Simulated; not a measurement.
**Zr7N4O8: ¹⁴N nuclear quadrupole resonance**

Cell: a computed structure from the Materials Project (it need not be an observed phase), taken as it stands.

Space group P-1 (No. 2); a = 6.2314, b = 6.2889, c = 6.4869 Å, α = 100.48°, β = 99.87°, γ = 99.13°.

```csv
site,Wyckoff,site symmetry,x,y,z
Zr1,2i,1,0.2789,0.1268,0.6193
Zr2,1a,-1,0.0000,0.0000,0.0000
Zr3,2i,1,0.8408,0.3850,0.6782
Zr4,2i,1,0.6045,0.3245,0.1344
N8,2i,1,0.9311,0.0753,0.6827
N9,2i,1,0.5656,0.4061,0.8183
O12,2i,1,0.3232,0.0824,0.9524
O13,2i,1,0.5777,0.1690,0.4071
O14,2i,1,0.9440,0.3281,0.1082
O15,2i,1,0.1842,0.4288,0.5695
```

One atom of each set is listed.

All values are calculated (DFT, PBE, plane waves and PAW, scalar-relativistic, 420 eV cutoff, Γ-centred 4×4×4 k-points, Fermi–Dirac smearing 0.02 eV), not measured.

¹⁴N: I = 1, Q = 20.44 mb (year-2017 value). Static lattice, zero field.

(1) Predict the zero-field ¹⁴N lines of each site.

Answers

(1) For I = 1 the lines are ν± = (3/4)|C_Q|(1 ± η/3) and ν₀ = |C_Q|η/2.

```csv
site,atoms,V_zz (10²¹ V/m²),C_Q (MHz),η,line frequencies (MHz)
N8,2,-1.13,-0.560,0.80,"0.223, 0.308, 0.531"
N9,2,1.19,0.588,0.59,"0.173, 0.355, 0.528"
```

Without spin–orbit coupling (the program notes it for Zr) the gradients can shift by some per cent, and by up to a factor of two, as the program warns.

Hardware: 1 thread of Arm Neoverse V1 (aarch64; 8 cores open to the job, memory cap 2.5 GiB, no GPU), a shared host with a load of 0.3 a core. Wall time 1.7 min, CPU time 1.7 min, peak memory 0.89 GiB.
